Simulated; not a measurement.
# SiTe2 (P-3m1): further runs

The runs below take SiTe2 through band structure, density of states, with PBEsol.

All numbers are computed with an electronic-structure code; they aren't measurements. Logs are shortened: lines on timing, memory, paths and dates and some standing lists are left out, and cuts for length are marked.

## Step 1: The crystal as given

The structure is trigonal, space group P-3m1 (No. 164). Conventional cell: a = 3.800 Å, b = 3.800 Å, c = 7.079 Å, α = 90.00°, β = 90.00°, γ = 120.00°. Te (site symmetry 3m) has 3 Si at 2.72 Å as nearest neighbours. Si (site symmetry -3m) has 6 Te at 2.72 Å as nearest neighbours.

The cell comes from a database or a generator and needn't be the stable form of this composition.

## Step 2: Band structure, PBEsol (strain_z_fixed_volume = 0)

input.yaml

```yaml
crystal:
  lattice:
    - [3.8004703723, 0.0, 0.0]
    - [-1.9002351861, 3.2913038887, 0.0]
    - [0.0, 0.0, 7.0790864]
  atoms:
    - { symbol: Te, position: [0.6666666667, 0.3333333333, 0.2265916] }
    - { symbol: Te, position: [0.3333333333, 0.6666666667, 0.7734084] }
    - { symbol: Si, position: [0.0, 0.0, 0.0] }
kpoints:
  mp_grid: { grid: [8, 8, 4] }
  band_path:
    path:
      - [0.0, 0.0, 0.0]
      - [0.5, 0.0, 0.0]
      - [0.3333333333, 0.3333333333, 0.0]
      - [0.0, 0.0, 0.0]
      - [0.0, 0.0, 0.5]
      - [0.5, 0.0, 0.5]
      - [0.3333333333, 0.3333333333, 0.5]
      - [0.0, 0.0, 0.5]
    npoints: 6
scf:
  occupations: { method: fermi_dirac, width: 0.05 }
hamiltonian:
  xc: pbesol
  pseudopotentials: { kind: all_electron, lapw: { basis_error: 0.002 } }
output:
  forces: true
  stress: true
  eigenvalues: true
```

Potentials or basis: all-electron LAPW, scalar-relativistic.

Command:

```sh
dft run input.yaml --threads 2 --pin off --max-ram 8192MiB --backend cpu --events-out ev --progress --plain --runs-dir out
```

What it wrote:

```text
Warning: RAYON_NUM_THREADS=2 ignored (pool sized by the plan → 2); use --threads N
LAPW: plane waves up to 6.939 Å⁻¹, error target 2.0e-3 eV per atom; small_component_spin mean_spin; Si in spheres of 1.202 Å, 12 of its electrons in bands, Dirac shells []; Te in spheres of 1.516 Å, 24 of its electrons in bands, Dirac shells [] (how accurate: hamiltonian.pseudopotentials.lapw.basis_error, Limitations)
Engine: dft, aarch64-unknown-linux-gnu
Pseudopotentials: kind: all_electron
Pseudopotential: Te, LAPW, valence charge 24, lapw/all_electron/scalar/gaussian/Te, Koelling and Harmon's equation, gaussian nucleus
Pseudopotential: Si, LAPW, valence charge 12, lapw/all_electron/scalar/gaussian/Si, Koelling and Harmon's equation, gaussian nucleus
Functional definition: PBEsol
  exchange = pbesol_x
  correlation = pbesol_c
Crystal: 3 atoms, lattice volume = 88.549 Å³
Basis set: ecut = 183.4395858074803 eV, 489 PW (Γ), exchange–correlation at level 2
Bands: 36, of which v1, the nominal top of the filled ones, is band 30 counted from 1 (29 counted from 0)
Symmetry: 12 space group operations
Space group: P-3m1 (ITA 164), of the structure as read, at distance tolerance 4.5e-5 Å
k-points: 35 of 256
Non-local potential: Te, projectors of the file, none
Non-local potential: Si, projectors of the file, none
Initial density: superposition of atomic densities (chi_scale 0.1, normalization cell, long waves kept (reshape's long-wave potential 0.09 eV rms))
Initial wavefunctions: plane waves of lowest kinetic energy (no species holds an atomic orbital)
Functional: x = pbesol(κ = 0.804, μ = 0.12345679012345678), c = pbesol(β = 0.046)
iter 1 solved again at ethr=6.61e-4 eV; its pass at ethr=1.00e-1 eV (dr2=3.97e-1 eV) is discarded
SCF iter   1: F=—  HF=-377489.889778 eV  |F-HF|=—  |Δ(HF+E_count)|=         —  Δρ=1.56e-2  dr2=3.98e-1  ethr=6.61e-4  ⟨swp⟩=2.4  Hψ=8387  notcnv=0
preconditioner: auto → LDOS  [metal: Δε(μ)=0.038 eV  Ē_g=9.424 eV  σ=0.050 eV  W_gap=0.19  n_scr=22 (ndim 8)  ℏωp=15.8 eV  f_vac=0.145  D(μ)=1.41/eV (n_scr^D=2)  β→1.0]
SCF iter   2: F=—  HF=-377489.862414 eV  |F-HF|=—  |Δ(HF+E_count)|=   2.74e-2  Δρ=7.41e-3  dr2=2.83e-1  ethr=6.61e-4  ⟨swp⟩=3.0  Hψ=4243  notcnv=0
SCF iter   3: F=—  HF=-377489.807753 eV  |F-HF|=—  |Δ(HF+E_count)|=   5.47e-2  Δρ=2.61e-3  dr2=2.87e-2  ethr=4.71e-4  ⟨swp⟩=3.0  Hψ=4071  notcnv=0
iter 4 solved again at ethr=9.00e-7 eV; its pass at ethr=4.79e-5 eV (dr2=5.40e-4 eV) is discarded
SCF iter   4: F=—  HF=-377489.799285 eV  |F-HF|=—  |Δ(HF+E_count)|=         —  Δρ=4.50e-4  dr2=5.42e-4  ethr=9.00e-7  ⟨swp⟩=2.0  Hψ=6412  notcnv=0
the basis was enlarged: its passes take 128.2 KiB over the memory plan, 2 of 2 planned eigensolver slots
SCF iter   5: F=—  HF=-377489.799197 eV  |F-HF|=—  |Δ(HF+E_count)|=   8.77e-5  Δρ=1.15e-4  dr2=1.39e-5  ethr=9.00e-7  ⟨swp⟩=2.1  Hψ=3687  notcnv=0
SCF iter   6: F=—  HF=-377489.799200 eV  |F-HF|=—  |Δ(HF+E_count)|=   2.71e-6  Δρ=2.17e-5  dr2=3.59e-7  ethr=2.32e-8  ⟨swp⟩=2.7  Hψ=3723  notcnv=0
SCF iter   7: F=-377489.799200 eV  HF=-377489.799200 eV  |F-HF|=2.21e-8  |Δ(HF+E_count)|=   1.19e-7  Δρ=6.10e-6  dr2=2.97e-8  ethr=5.98e-10  ⟨swp⟩=2.9  Hψ=3802  notcnv=0
SCF 1 converged in 7 iterations: F = -377489.799200 eV  dr2 = 2.97e-8
NSCF: frozen V_eff on 43 k-points
SCF converged after 7 iterations
Free energy (F): -377489.799200 eV
Harris-Foulkes:  -377489.799200 eV  (|F-HF|=2.21e-8)
Internal energy: -377489.787886 eV  (E = F + TS)
E sigma→0 (E₀):  -377489.793543 eV
Entropy (-TS):   -0.011314 eV (-3.771 meV/atom)
Fermi energy:    9.468129 eV
--- Per-component energies (eV) ---
  E_band       = -3005.769786
  E_kinetic    = 398209.617789
  E_xc         = -9976.318227
  E_electrostatic = -765723.087447  (all electrons and nuclei)
  E_smearing   = -0.011314  (= −TS)
  E_closure    = 0.000000  (closes the sum)
  E_atoms      = -377477.076869  (free atoms, spherical and without spin; not in F)
  Σ components = -377489.799200   (vs F -377489.799200, Δ=0.00e0)
  Basis errors (estimates in eV, not in F): energy 8.4e-4 per atom: plane waves 7.7e-4 (4.4e-4 summed), levels above the bands 1.7e-59, relativity 3.4e-8, radial functions 6.8e-5, core shells 5.7e-10; eigenvalues (radial functions only) 2.4e-6; not estimated: angular momenta, meshes, grids; target (lapw.basis_error) 2.0e-3; muffin-tin radii Si 1.202 Å, Te 1.516 Å
--- Forces (eV/Å), atoms counted from 1 ---
  atom   1  Te    -0.00000000    -0.00000000     0.08011938
  atom   2  Te     0.00000000     0.00000000    -0.08011938
  atom   3  Si     0.00000000     0.00000000     0.00000000
  max |Σ_I F_I| component: 4.63e-18 eV/Å
--- Stress (GPa, compression-positive) ---
       -2.230541      -0.000000      -0.000000
       -0.000000      -2.230541      -0.000000
       -0.000000      -0.000000      -0.141224
  P = ⅓ Tr σ = -1.5341 GPa (-15.341 kbar)
--- Band table (eV; the first three rows and the last of 35) ---
  k-point 0: bands = ["-149.5236", "-149.5236", "-125.0411", "-99.6443", "-99.6443", "-99.6443", "-99.6443", "-99.5946", "-99.5946", "-81.3364", "-81.3364", "-81.3336", "-27.1019", "-27.1019", "-27.1015", "-27.1015", "-27.0596", "-27.0596", "-27.0569", "-27.0569", "-27.0464", "-27.0448", "-3.9677", "-2.0123", "3.0840", "8.5071", "8.8409", "8.8409", "9.3839", "9.3839", "10.3781", "12.5319", "12.7749", "12.7749", "14.3129", "16.1399"]
  k-point 1: bands = ["-149.5236", "-149.5236", "-125.0411", "-99.6443", "-99.6443", "-99.6443", "-99.6443", "-99.5946", "-99.5946", "-81.3364", "-81.3364", "-81.3337", "-27.1019", "-27.1019", "-27.1015", "-27.1015", "-27.0595", "-27.0595", "-27.0570", "-27.0570", "-27.0463", "-27.0450", "-3.9371", "-2.1012", "3.3883", "7.6487", "8.8317", "8.8317", "9.4099", "9.4099", "10.8730", "12.4373", "12.7095", "12.7095", "15.1161", "16.0729"]
  k-point 2: bands = ["-149.5236", "-149.5236", "-125.0411", "-99.6443", "-99.6443", "-99.6443", "-99.6443", "-99.5946", "-99.5946", "-81.3364", "-81.3364", "-81.3336", "-27.1019", "-27.1019", "-27.1015", "-27.1015", "-27.0594", "-27.0594", "-27.0571", "-27.0571", "-27.0461", "-27.0452", "-3.9043", "-2.1893", "3.7608", "6.9273", "8.8231", "8.8231", "9.4355", "9.4355", "11.1595", "12.3629", "12.6456", "12.6456", "16.0110", "16.0110"]
  k-point 34: bands = ["-149.5236", "-149.5236", "-125.0411", "-99.6443", "-99.6443", "-99.6443", "-99.6443", "-99.5946", "-99.5946", "-81.3364", "-81.3364", "-81.3336", "-27.0990", "-27.0984", "-27.0957", "-27.0955", "-27.0626", "-27.0608", "-27.0604", "-27.0582", "-27.0408", "-27.0406", "-1.3102", "-1.1365", "1.4434", "4.5554", "4.9492", "5.6382", "8.2595", "8.4984", "10.4670", "12.7384", "12.8425", "13.9328", "15.0924", "16.9507"]
```

Run time: 9 s. Hardware: 2 threads of Arm Neoverse V2, shared host; peak memory 0.34 GiB.

Results:

```
Free energy             : -377489.7992 eV
Pressure                : -1.5 GPa
Largest force           : 0.080 eV/Å
Band gap along the path : none (metal or under the smearing width)
```

Forces on the atoms (eV/Å):
```
Te   0.000  0.000  0.080
Te   0.000  0.000 -0.080
Si   0.000  0.000  0.000
```

Stress tensor (GPa, compression positive):
```
-2.23  0.00  0.00
 0.00 -2.23  0.00
 0.00  0.00 -0.14
```

Levels at the corners of the path, in eV from the Fermi level:
| point | band 28 | band 29 | band 30 | band 31 | band 32 | band 33 |
| --- | --- | --- | --- | --- | --- | --- |
| Γ | -0.63 | -0.08 | -0.08 | 0.91 | 3.06 | 3.31 |
| M | -2.83 | -1.74 | -0.46 | -0.18 | 2.84 | 3.91 |
| K | -4.22 | -1.73 | -1.73 | 0.33 | 4.87 | 4.87 |
| Γ | -0.63 | -0.08 | -0.08 | 0.91 | 3.06 | 3.31 |
| A | -0.65 | -0.03 | -0.03 | 1.69 | 2.89 | 3.18 |
| L | -2.65 | -1.22 | -0.70 | -0.62 | 2.68 | 3.54 |
| H | -4.35 | -1.05 | -1.05 | 1.03 | 3.43 | 3.43 |
| A | -0.65 | -0.03 | -0.03 | 1.69 | 2.89 | 3.18 |

Caveat: spin-orbit coupling is left out, which moves the levels of the heavy elements; this functional lacks dispersion, which binds the layers, so the pressure and a relaxed spacing across them are unreliable.

## Step 3: Band structure, PBEsol, 29.52 Å³/atom (strain_z_fixed_volume = -0.04)

input.yaml, as its differences from that of step 2:

```diff
@@ -2,5 +2,5 @@
   lattice:
-    - [3.8004703723, 0.0, 0.0]
-    - [-1.9002351861, 3.2913038887, 0.0]
-    - [0.0, 0.0, 7.0790864]
+    - [3.8788388311, 0.0, 0.0]
+    - [-1.9394194155, 3.3591729649, 0.0]
+    - [0.0, 0.0, 6.795922944]
   atoms:
```

Potentials or basis: all-electron LAPW, scalar-relativistic.

Command:

```sh
dft run input.yaml --threads 2 --pin off --max-ram 8192MiB --backend cpu --events-out ev --progress --plain --runs-dir out
```

It took 9 s on 2 threads of Arm Neoverse V2, shared host; peak memory 0.34 GiB.

Results (log left out):

```yaml
Free_energy: -377489.7083 eV
Pressure: -1.6 GPa
Largest_force: 0.499 eV/Å
Band_gap_along_the_path: none (metal or under the smearing width)
```

Caveat: spin-orbit coupling is left out, which moves the levels of the heavy elements; this functional lacks dispersion, which binds the layers, so the pressure and a relaxed spacing across them are unreliable.

## Step 4: Band structure, PBEsol, 29.52 Å³/atom (strain_z_fixed_volume = -0.02)

input.yaml, as its differences from that of step 3:

```diff
@@ -2,5 +2,5 @@
   lattice:
-    - [3.8788388311, 0.0, 0.0]
-    - [-1.9394194155, 3.3591729649, 0.0]
-    - [0.0, 0.0, 6.795922944]
+    - [3.8390548171, 0.0, 0.0]
+    - [-1.9195274085, 3.3247189981, 0.0]
+    - [0.0, 0.0, 6.937504672]
   atoms:
```

Command:

```sh
dft run input.yaml --threads 2 --pin off --max-ram 8192MiB --backend cpu --events-out ev --progress --plain --runs-dir out
```

Run time: 8.9 s. Hardware: 2 threads of Arm Neoverse V2, shared host; peak memory 0.34 GiB.

It converged, with:

| Quantity | Value |
| --- | --- |
| Free energy | -377489.7642 eV |
| Pressure | -1.6 GPa |
| Largest force | 0.310 eV/Å |
| Band gap along the path | none (metal or under the smearing width) |

Caveat: spin-orbit coupling is left out, which moves the levels of the heavy elements; this functional lacks dispersion, which binds the layers, so the pressure and a relaxed spacing across them are unreliable.

## Step 5: Density of states, PBEsol

input.yaml

```yaml
crystal:
  lattice:
    - [3.8004703723, 0.0, 0.0]
    - [-1.9002351861, 3.2913038887, 0.0]
    - [0.0, 0.0, 7.0790864]
  atoms:
    - { symbol: Te, position: [0.6666666667, 0.3333333333, 0.2265916] }
    - { symbol: Te, position: [0.3333333333, 0.6666666667, 0.7734084] }
    - { symbol: Si, position: [0.0, 0.0, 0.0] }
kpoints:
  mp_grid: { grid: [8, 8, 4] }
scf:
  occupations: { method: fermi_dirac, width: 0.05 }
hamiltonian:
  xc: pbesol
  pseudopotentials: { kind: all_electron, datasets: crystal }
output:
  forces: true
  stress: true
  eigenvalues: true
  dos: { projected: false, de: 0.1, e_range: [-14, 10] }
```

Potentials or basis: all-electron PAW datasets made for the crystal.

Command:

```sh
dft run input.yaml --threads 2 --pin off --max-ram 8192MiB --backend cpu --events-out ev --progress --plain --runs-dir out
```

It took 3.1 s on 2 threads of Arm Neoverse V2, shared host; peak memory 0.42 GiB.

Results (log left out):

```yaml
Free_energy: -377489.8013 eV
Pressure: -1.5 GPa
Largest_force: 0.080 eV/Å
Band_gap_on_the_k_mesh: none (metal or under the smearing width)
```

Forces on the atoms (eV/Å):
```
Te   0.000  0.000  0.080
Te   0.000  0.000 -0.080
Si   0.000  0.000  0.000
```

Stress tensor (GPa, compression positive):
```
-2.24  0.00  0.00
 0.00 -2.24  0.00
 0.00  0.00 -0.15
```

Levels at points of the mesh, in eV from the Fermi level:
```
             k point  band 5  band 6  band 7  band 8  band 9  band 10
  (0.00, 0.00, 0.00)   -0.63   -0.63   -0.08   -0.08    0.91     3.06
 (0.00, 0.00, -0.50)   -0.64   -0.64   -0.03   -0.03    1.69     2.89
 (0.00, -0.50, 0.00)   -3.22   -2.83   -1.74   -0.46   -0.18     2.84
(0.00, -0.50, -0.50)   -2.78   -2.65   -1.22   -0.70   -0.62     2.68
```

States per cell in windows of 1 eV (zero at the Fermi level; states under -8 eV left out):
| from (eV) | total |
| --- | --- |
| -8.0 | 1.04 |
| -7.0 | 0.80 |
| -6.0 | 0.63 |
| -5.0 | 1.24 |
| -4.0 | 2.13 |
| -3.0 | 1.61 |
| -2.0 | 2.55 |
| -1.0 | 1.99 |
| 0.0 | 1.23 |
| 1.0 | 0.71 |
| 2.0 | 0.23 |
| 3.0 | 3.06 |
| 4.0 | 2.59 |
| 5.0 | 0.13 |
| 6.0 | 0.00 |
| 7.0 | 0.00 |

Caveat: the program warned that the printed levels may be off, so bands, gaps and densities of states are rough; this functional lacks dispersion, which binds the layers, so the pressure and a relaxed spacing across them are unreliable. The run has no spin-orbit coupling, so splittings on Te are missing.
